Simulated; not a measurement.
NiTe₂ (P-3m1) under several functionals

**Measured values to compare with.**

“Topological Type-II Dirac Fermions Approaching the Fermi Level in a Transition Metal Dichalcogenide NiTe2”, 2018, arxiv:1808.07610 reports, for a powder of NiTe2 at 300 K: lattice constant a 3.855 ± 0.0009 Å.

Plane-wave DFT with scalar-relativistic PAW potentials. The same structure was relaxed (cell and atoms, symmetry kept) in separate runs at each level. No spin polarisation.

Task: How do the levels LDA, PBE, PBE+D3(BJ) compare?

Result:
| level | cutoff (eV) | k mesh | V (Å³/atom) | a (Å) | c (Å) | B0 (GPa) |
| --- | --- | --- | --- | --- | --- | --- |
| LDA | 420 | 12×12×8 | 21.270 | 3.796 | 5.112 | – |
| PBE+D3(BJ) | 420 | 12×12×8 | 21.790 | 3.841 | 5.117 | 64 |
| PBE | 420 | 12×12×8 | 23.347 | 3.886 | 5.357 | – |

The usual order of volumes, LDA < PBE, holds here (21.270, 23.347 Å³/atom). As a rule LDA overbinds; PBE's gradient term for exchange weakens bonds. Adding D3 to PBE changes the volume by -6.7 %; the term is attractive, so it pulls cells in. In metals the pairwise form ignores screening by the conduction electrons and often pulls in too far.

For PBE: Against the measured lattice constant a of NiTe2, 3.855 Å (300 K; powder; “Topological Type-II Dirac Fermions Approaching the Fermi Level in a Transition Metal Dichalcogenide NiTe2”, 2018, arxiv:1808.07610), the calculated 3.886 Å is off by +0.8 %. The calculations are for 0 K without zero-point motion, and in metals axial ratios are sensitive to mesh and smearing.

Spin-orbit coupling is left out, which matters for the bands of heavy elements. Spin polarisation was left out, and a magnetic state may lie lower.

Wall times with 3 atoms in the input, where recorded: PBE+D3(BJ) fixed-volume relaxation (7 runs), 54 to 81 s each; LDA cell relaxation, 81 s; PBE cell relaxation, 96 s; PBE+D3(BJ) cell relaxation, 1.8 min. They ran on one thread of Arm Neoverse V1. Launch command: `dft run input.yaml --threads 1 --pin off --max-ram 2560MiB --backend cpu --events-out ev --progress --plain --runs-dir out`. The times give a sense of scale, and aren't a controlled comparison. The hosts were shared, and the program was a development build.
